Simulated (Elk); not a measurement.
## AgBr under changes of volume

One of the cells (24.116 Å³/atom); the others are scaled copies at fixed shape and fractional positions:

```xyz
2
Lattice="0.0000 2.8892 2.8892 2.8892 0.0000 2.8892 2.8892 2.8892 0.0000" Properties=species:S:1:pos:R:3 pbc="T T T"
Ag    0.0000    0.0000    0.0000
Br    2.8892    2.8892    2.8892
```

```yaml
Program: Elk 11.2.3 (patched build)
Functional: PBE
Potentials_or_basis: APW+lo converged
rgkmax: 10
k_mesh: 8 × 8 × 8
Occupations: fermi-dirac, width 0.05 eV
Spin: no spin polarisation
```

| volume (Å³/atom) | energy over the lowest point (meV/atom) | gap on the mesh (eV) |
| --- | --- | --- |
| 22.225 | 44.41 | 0.67 |
| 22.698 | 28.78 | 0.67 |
| 23.171 | ? | ? |
| 24.116 | 3.16 | 0.67 |
| 24.589 | 0.39 | 0.68 |
| 25.062 | 0.00 | 0.69 |

Task: What does the run at 23.171 Å³/atom give?

Result: Energy over the lowest point 16.98 meV/atom; gap on the mesh 0.67 eV.

Worked out: A Birch-Murnaghan fit of order 3 (a polynomial in V^(-2/3)) to the other rows has its minimum at 24.91 Å³/atom with B0 = V·E''(V) = 39 GPa and B' = 5.3. It gives 16.98 meV/atom at 23.171 Å³/atom, against the run's 16.98. 

Energies are extrapolated to zero smearing.

A mesh can miss the band edges. Spin-orbit coupling on Ag, Br is left out.

Cost: 6 timed runs behind this (PBE equation of state; inputs of 2 atoms) took 19 to 21 s of wall time each (median 20 s), on 4 threads of Arm Neoverse V2. Launch command: `OMP_NUM_THREADS=4 elk`. The hosts were shared, so the times are rough.
